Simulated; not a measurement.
# Relaxation of CaTl3

Aim: in CaTl3, a crystal from a database, its volume scaled a little, relax cell and atoms at 20 GPa, then read levels, charges and fields where it ends.

All numbers below are computed with an electronic-structure code (DFT, r2SCAN, no spin polarisation, plane waves, PAW).

## (1) The structure

The structure is cubic, space group Pm-3m (No. 221). The conventional cell has a = 4.786 Å, b = 4.786 Å, c = 4.786 Å, α = 90.00°, β = 90.00°, γ = 90.00°. Around Ca (site symmetry m-3m) lie 12 Tl at 3.38 Å. Tl (site symmetry 4/mmm) is surrounded by 4 Ca at 3.38 Å and 8 Tl at 3.38 Å.

Structure file:

```
CELL_PARAMETERS angstrom
4.78639 0.00000 0.00000
0.00000 4.78639 0.00000
0.00000 0.00000 4.78639
ATOMIC_POSITIONS crystal
Ca 0.00000 0.00000 0.00000
Tl 0.00000 0.50000 0.50000
Tl 0.50000 0.00000 0.50000
Tl 0.50000 0.50000 0.00000
```

It starts from an earlier solution of the starting cell (checkpoint.read).

## (2) The walk to rest

File input.yaml:

```yaml
crystal:
  lattice:
    - [4.78639132, 0.0, 0.0]
    - [0.0, 4.78639132, 0.0]
    - [0.0, 0.0, 4.78639132]
  atoms:
    - { symbol: Ca, position: [0.0, 0.0, 0.0] }
    - { symbol: Tl, position: [0.0, 0.5, 0.5] }
    - { symbol: Tl, position: [0.5, 0.0, 0.5] }
    - { symbol: Tl, position: [0.5, 0.5, 0.0] }
  symmetry: { tolerance: 0.0003 }
kpoints:
  mp_grid: { grid: [7, 7, 7], shift: [0, 0, 0] }
magnetization:
  spin_polarized: false
scf:
  occupations: { method: fermi_dirac }
  lower_state_search: "off"
hamiltonian:
  pseudopotentials: { kind: paw }
  xc: r2scan
basis:
  ecutwfc: 500
  fft_grid_basis: typed
relax:
  max_steps: 60
  cell: { p_target: 20.0 }
output:
  forces: true
  stress: true
  eigenvalues: true
  bader: true
  populations: true
  elf: true
  write_potential: true
  volumetric_format: npy
  dos:
    e_range: [-12, 8]
    de: 0.05
    projected: { site_lists: { Ca: [Ca], Tl: [Tl] } }
  write_density: true
checkpoint:
  read: saved_state
```

Command:

```bash
$ dft run input.yaml --threads 2 --pin off --max-ram 3584MiB --backend cpu --events-out ev --progress --plain --runs-dir out
```

The program printed (excerpt; [...] marks lines left out):

```text
Warning: RAYON_NUM_THREADS=2 ignored (pool sized by the plan → 2); use --threads N
[...]
Pseudopotentials: kind: paw
Pseudopotential: Ca, paw, valence charge 10, recommended cutoff 500 eV (meta_gga), Ca.paw
Pseudopotential: Tl, paw, valence charge 13, recommended cutoff 500 eV (meta_gga), Tl.paw
Functional definition: r2SCAN
[...]
Crystal: 4 atoms, lattice volume = 109.654 Å³
Basis set: ecut = 500 eV, 2801 PW (Γ), exchange–correlation on 144×144×144 points (64 copies of the dense FFT grid, shifted against one another)
Bands: 30, of which v1, the nominal top of the filled ones, is band 25 counted from 1 (24 counted from 0)
Symmetry: 48 space group operations
Space group: Pm-3m (ITA 221), of the structure as read, at distance tolerance 1.4e-3 Å
k-points: 20 of 343
[...]
SCF iter   1: F=-36198.574764 eV  HF=-36198.571051 eV  |F-HF|=3.71e-3  |Δ(HF+E_count)|=         —  Δρ=1.53e-3  dr2=2.27e-3  dr2_τ=2.54e-4  ethr=4.64e-6  ⟨swp⟩=2.5  Hψ=4156  notcnv=0
[...]
relax step   1: F+E_penalty+E_count = -36198.57555569 eV  Δ(F+E_penalty+E_count) = +0.000e0 eV  max|allowed force component| = 5.969e-29 eV/Å  Δτ_max = 0.0000 Å  P = +0.946 GPa  Ω = 109.654 Å³  (7 SCF iters, dr2 threshold 1.00e-7 eV, accepted)
[...]
relax step   2: F+E_penalty+E_count = -36198.12122139 eV  Δ(F+E_penalty+E_count) = +4.543e-1 eV  max|allowed force component| = 1.829e-29 eV/Å  Δτ_max = 0.0000 Å  P = +9.833 GPa  Ω = 94.386 Å³  energy of the carried Pulay correction = +9.399e-4 eV  (7 SCF iters, dr2 threshold 4.00e-7 eV, accepted)
[...]
relax step   3: F+E_penalty+E_count = -36196.74903586 eV  Δ(F+E_penalty+E_count) = +1.372e0 eV  max|allowed force component| = 9.953e-29 eV/Å  Δτ_max = 0.0000 Å  P = +26.257 GPa  Ω = 81.477 Å³  energy of the carried Pulay correction = +1.852e-3 eV  (7 SCF iters, dr2 threshold 4.00e-7 eV, accepted)
[...]
SCF iter   4: F=-36197.378864 eV  HF=-36197.378873 eV  |F-HF|=8.59e-6  |Δ(HF+E_count)|=   8.09e-5  Δρ=4.25e-4  dr2=1.37e-4  dr2_τ=1.72e-5  ethr=3.52e-6  ⟨swp⟩=2.0  Hψ=808  notcnv=0
```

## (3) The output, continued

The log, continued (excerpt; [...] marks lines left out):

```text
SCF iter   5: F=-36197.378893 eV  HF=-36197.378891 eV  |F-HF|=2.41e-6  |Δ(HF+E_count)|=   1.84e-5  Δρ=9.68e-5  dr2=6.83e-6  dr2_τ=5.32e-7  ethr=2.79e-7  ⟨swp⟩=2.0  Hψ=1095  notcnv=0
[...]
relax step   4: F+E_penalty+E_count = -36197.37889546 eV  Δ(F+E_penalty+E_count) = -6.299e-1 eV  max|allowed force component| = 1.765e-29 eV/Å  Δτ_max = 0.0000 Å  P = +19.142 GPa  Ω = 85.955 Å³  energy of the carried Pulay correction = +1.522e-3 eV  (6 SCF iters, dr2 threshold 4.00e-7 eV, accepted)
[...]
relax step   5: F+E_penalty+E_count = -36197.30546604 eV  Δ(F+E_penalty+E_count) = +7.343e-2 eV  max|allowed force component| = 5.032e-29 eV/Å  Δτ_max = 0.0000 Å  P = +19.994 GPa  Ω = 85.353 Å³  energy of the carried Pulay correction = +1.566e-3 eV  (5 SCF iters, dr2 threshold 4.00e-7 eV, accepted)
[...]
  cell:  # Å, volume = 85.3533 Å³
    - [4.402913100966489, -3.8679093049776984e-33, 3.1135867434260315e-33]
    - [-2.8407466679711725e-33, 4.402913100966489, -1.2839532962581572e-34]
    - [2.0864241064195053e-33, -1.2839532962581572e-34, 4.40291310096649]
  atoms:
    - { symbol: Ca, position: [-1.4460394637199998e-35, 8.17326653420795e-36, 2.7244221780576885e-36] }
    - { symbol: Tl, position: [3.499834644131723e-35, 0.5, 0.4999999999999999] }
    - { symbol: Tl, position: [0.5, 1.4669965573906965e-36, 0.4999999999999999] }
    - { symbol: Tl, position: [0.5, 0.5, -6.287128103036857e-37] }
--- Löwdin populations: 4 sites ---
  site symbol       q [e]
     0     Ca      8.1599
     1     Tl     13.4912
     2     Tl     13.4912
     3     Tl     13.4912
  spilling = 0.007478 (of n_electrons = 49.000000)
--- Bader charges: 4 sites ---
  site symbol  charge [e]  shift [e]
     0     Ca      1.2400     0.0000
     1     Tl     -0.4133     0.0000
     2     Tl     -0.4133     0.0000
     3     Tl     -0.4133     0.0000
  estimated error of the sums over rays = 1.2e-4 e
```

Run time: 45 s. Hardware: 2 threads of an x86-64 CPU, shared host; peak memory 0.69 GiB.

Step by step:

```tsv
step	energy from step 1 (eV/cell)	largest force component (eV/Å)	pressure (GPa)	volume (Å³)
1	0.0000	0.0000	0.95	109.65
2	0.4543	0.0000	9.83	94.39
3	1.8265	0.0000	26.26	81.48
4	1.1967	0.0000	19.14	85.95
5	1.2701	0.0000	19.99	85.35
6	1.2710	0.0000	19.99	85.35
```

Step 1 is the start. Step 6 repeats the geometry before on a plane-wave basis chosen anew for that cell, so the energy can jump there without any move; the table keeps such jumps.

| input's cell | before | after | change |
| --- | --- | --- | --- |
| a (Å) | 4.786 | 4.403 | -8.0 % |
| b (Å) | 4.786 | 4.403 | -8.0 % |
| c (Å) | 4.786 | 4.403 | -8.0 % |
| volume (Å³/atom) | 27.41 | 21.34 | -22.2 % |

At a target of 20 GPa the walk lowers the enthalpy E + PV, so the energy alone may rise.

## (4) Density of states

Counts of states in windows (eV from the Fermi level; tetrahedra), total and projected:

```tsv
from	to	total	Tl s	Tl p
-4.5	-4.0	0.29	0.20	0.08
-4.0	-3.5	0.18	0.11	0.06
-3.5	-3.0	0.41	0.06	0.32
-3.0	-2.5	0.48	0.04	0.40
-2.5	-2.0	0.68	0.06	0.56
-2.0	-1.5	0.83	0.06	0.71
-1.5	-1.0	0.89	0.08	0.72
-1.0	-0.5	0.99	0.10	0.77
-0.5	0.0	0.73	0.10	0.53
0.0	0.5	1.02	0.19	0.68
0.5	1.0	0.47	0.11	0.29
1.0	1.5	0.79	0.15	0.48
1.5	2.0	0.73	0.13	0.43
```

## (5) Atomic charges

Gathered by element (positive charge: electrons given up): Löwdin charges also hold the electrons that the projection spills.

```tsv
element	atoms	Bader charge (e)	Bader volume (Å³)	Löwdin charge (e)
Ca	1	+1.24	12.5	+1.84
Tl	3	-0.41	24.3	-0.49
```

Löwdin charges rest on a small set of atomic orbitals that misses 0.7 % of the electrons, so they need not add up to the cell's charge and can differ from Bader's even in sign.

## (6) Real-space fields

Maps in the plane spanned by a and b at height 0.000 along c (axes of the input's cell), one cell: a runs left to right (13 points from zero), b bottom to top (13 points), 90° apart. Near the nuclei they are pseudo-fields.

Valence density. Values in e/Å³, 13 rows by 13 columns:
```
5.51 4.09 1.38 0.25 0.09 0.09 0.10 0.10 0.09 0.09 0.25 1.38 4.09
2.00 1.38 0.47 0.15 0.11 0.14 0.16 0.16 0.14 0.11 0.15 0.47 1.38
0.33 0.25 0.15 0.13 0.18 0.27 0.35 0.35 0.27 0.18 0.13 0.15 0.25
0.09 0.09 0.11 0.18 0.36 0.73 1.15 1.15 0.73 0.36 0.18 0.11 0.09
0.08 0.09 0.14 0.27 0.73 1.98 3.65 3.65 1.98 0.73 0.27 0.14 0.09
0.09 0.10 0.16 0.35 1.15 3.65 7.37 7.37 3.65 1.15 0.35 0.16 0.10
0.09 0.10 0.16 0.35 1.15 3.65 7.37 7.37 3.65 1.15 0.35 0.16 0.10
0.08 0.09 0.14 0.27 0.73 1.98 3.65 3.65 1.98 0.73 0.27 0.14 0.09
0.09 0.09 0.11 0.18 0.36 0.73 1.15 1.15 0.73 0.36 0.18 0.11 0.09
0.33 0.25 0.15 0.13 0.18 0.27 0.35 0.35 0.27 0.18 0.13 0.15 0.25
2.00 1.38 0.47 0.15 0.11 0.14 0.16 0.16 0.14 0.11 0.15 0.47 1.38
5.51 4.09 1.38 0.25 0.09 0.09 0.10 0.10 0.09 0.09 0.25 1.38 4.09
6.84 5.51 2.00 0.33 0.09 0.08 0.09 0.09 0.08 0.09 0.33 2.00 5.51
```

ELF. Values, 13 rows by 13 columns:
```
0.83 0.86 0.79 0.19 0.05 0.17 0.24 0.24 0.17 0.05 0.19 0.79 0.86
0.83 0.79 0.45 0.06 0.13 0.30 0.34 0.34 0.30 0.13 0.06 0.45 0.79
0.31 0.19 0.06 0.11 0.33 0.36 0.34 0.34 0.36 0.33 0.11 0.06 0.19
0.04 0.05 0.13 0.33 0.36 0.38 0.39 0.39 0.38 0.36 0.33 0.13 0.05
0.12 0.17 0.30 0.36 0.38 0.32 0.14 0.14 0.32 0.38 0.36 0.30 0.17
0.20 0.24 0.34 0.34 0.39 0.14 0.01 0.01 0.14 0.39 0.34 0.34 0.24
0.20 0.24 0.34 0.34 0.39 0.14 0.01 0.01 0.14 0.39 0.34 0.34 0.24
0.12 0.17 0.30 0.36 0.38 0.32 0.14 0.14 0.32 0.38 0.36 0.30 0.17
0.04 0.05 0.13 0.33 0.36 0.38 0.39 0.39 0.38 0.36 0.33 0.13 0.05
0.31 0.19 0.06 0.11 0.33 0.36 0.34 0.34 0.36 0.33 0.11 0.06 0.19
0.83 0.79 0.45 0.06 0.13 0.30 0.34 0.34 0.30 0.13 0.06 0.45 0.79
0.83 0.86 0.79 0.19 0.05 0.17 0.24 0.24 0.17 0.05 0.19 0.79 0.86
0.72 0.83 0.83 0.31 0.04 0.12 0.20 0.20 0.12 0.04 0.31 0.83 0.83
```

Atoms within 0.2 Å of the plane, in fractions of a and b: Ca at (1.00, 0.00), Tl at (0.50, 0.50).

Along short contacts, where the density is least:

```tsv
contact	length (Å)	minimum at (fraction)	density (e/Å³)	ELF
Tl2–Tl3	3.113	0.50	0.212	0.25
```

## (7) Outcome

```
                                                 quantity                                                                      value
                                                    moves                                                                          4
                                             largest move                                                                     0.00 Å
                     space group (0.01 Å), before / after                                                              Pm-3m / Pm-3m
                                                     cell  a = 4.403 Å, b = 4.403 Å, c = 4.403 Å, α = 90.00°, β = 90.00°, γ = 90.00°
                                                   volume                                                    21.34 Å³/atom (-22.2 %)
                                      pressure at the end                                                                  19.99 GPa
                                                character                                                                      metal
density of states, mean within 0.25 eV of the Fermi level                                                        1.8 per eV per cell
                                            Bader charges                                                       Ca +1.24, Tl -0.41 e
```

What this shows: The volume shrank by 22.2 %, and the atoms end where they began within the cell. The run held to 48 symmetry operations, so a lower structure without them is not ruled out. The cell is metallic; within 0.25 eV of the Fermi level the density of states averages 1.8 per eV per cell, mostly Tl p (68 %) and Tl s (18 %). By Bader's partition Ca gives up most (+1.24 e) and Tl takes most (-0.41 e).
